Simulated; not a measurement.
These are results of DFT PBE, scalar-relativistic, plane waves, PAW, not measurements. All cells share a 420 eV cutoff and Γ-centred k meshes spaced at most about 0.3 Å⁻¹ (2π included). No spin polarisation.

Each guess is relaxed in cell and atoms at zero pressure, on a coarse mesh first where it starts far from rest and then on a converged one. The steps can't lower the symmetry of the start, but it can rise. Energies are static (0 K, no zero-point motion).

This guess for NaCl isn't its lowest structure:

Space group P6/mmm (No. 191). a = 3.345 Å, b = 3.345 Å, c = 5.565 Å, α = 90.00°, β = 90.00°, γ = 120.00°
```csv
atom,site,symmetry,x,y,z
Na,1b,6/mmm,0.0000,0.0000,0.5000
Cl,1a,6/mmm,0.0000,0.0000,0.0000
```

Problem. Where does the relaxation end?

Solution. P6/mmm at 27.0 Å³/atom → P6/mmm at 99.3 Å³/atom. Conventional cell: a = 6.759 Å, c = 5.022 Å. Na has 2 Cl at 2.51 Å; around Cl lie 2 Na at 2.51 Å.

```
Na Cl
1.0
     6.75853    0.00000    0.00000
    -3.37926    5.85306    0.00000
     0.00000    0.00000    5.02200
Na Cl
1 1
Direct
  0.00000 0.00000 0.50000
  0.00000 0.00000 0.00000
```

Problem. Compare it with the lowest NaCl structure at this level.

Solution. It lies 0.42 eV/atom above the lowest of the 11 forms computed, a structure that the Crystallography Open Database (COD) lists, of the rock salt type. Space group Fm-3m (No. 225), cubic, a = 5.696 Å. Na has 6 Cl at 2.85 Å; around Cl lie 6 Na at 2.85 Å. That form has 23.1 Å³/atom and a gap of 5.00 eV on its mesh; the guess's end has 4.38 eV. Counting Cl atoms around Na (those within 1.25 times the shortest such distance or 1.15 times the sum of covalent radii), the guess's end has Na 2 and the lowest form has Na 6. Shaken at random and relaxed again, the guess's end falls into a cell with the nickel arsenide type, space group P6_3/mmc (No. 194), 0.40 eV/atom lower, so it is a saddle point or a shallow minimum.

No dispersion correction is applied, so the spacing and binding between layers, chains or molecules are poorly described (P6/mmm), and this can change margins and order among such cells. Kohn–Sham gaps at this level usually fall short of measured ones. Some candidate types were left out of the draw beforehand, so a known form may be missing.
